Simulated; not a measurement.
**Equation of state of CsAu**

```yaml
crystal:
  lattice:
    - [4.25800, 0.00000, 0.00000]
    - [0.00000, 4.25800, 0.00000]
    - [0.00000, 0.00000, 4.25800]
  atoms:
    - { symbol: Cs, position: [0.50000, 0.50000, 0.50000] }
    - { symbol: Au, position: [0.00000, 0.00000, 0.00000] }
```

The cell is a measured one (Crystallography Open Database entry 1517937); the temperature and pressure of the measurement aren't taken into account, and nothing was relaxed.

Spin–orbit coupling is left out, though it moves levels of the heavy atoms by tenths of an eV or more.

All numbers are computed: DFT, PBE, all-electron LAPW, scalar-relativistic; DFT, PBE, PAW with the program's default frozen-core files, scalar-relativistic.

For LAPW: a Γ-centred 10×10×10 k mesh, Fermi–Dirac smearing of 0.05 eV, basis error target 0.5 meV/atom, no spin polarisation. PAW takes a cutoff of 420 eV at this cell. The runs share mesh, smearing and spin set-up. Plane-wave (PAW) pressures include the program's estimate of the Pulay term.

The cell above is scaled evenly, with fractional coordinates and shape held.

| V/V(cell) | V (Å³/atom) | P, LAPW (GPa) | P, PAW (GPa) | gap on the k mesh, LAPW (eV) | free energy over the lowest listed, PAW (meV/atom) |
| --- | --- | --- | --- | --- | --- |
| 0.9405 | 36.303 | 2.03 | 2.03 | 0.88 | 29.6 |
| 0.9700 | 37.442 | 1.47 | 1.47 | 0.93 | 17.2 |
| 1.0000 | 38.600 | 0.98 | 0.98 | 0.97 | 8.4 |
| 1.0300 | 39.758 | 0.57 | 0.57 | 1.01 | 2.9 |
| 1.0600 | 40.916 | 0.23 | 0.23 | 1.06 | 0.0 |

Timing: 10 timed runs behind this (inputs of 2 atoms) took 6.4 to 29 s of wall time each (median 18 s), on one thread (processor not recorded). The program was a development build.
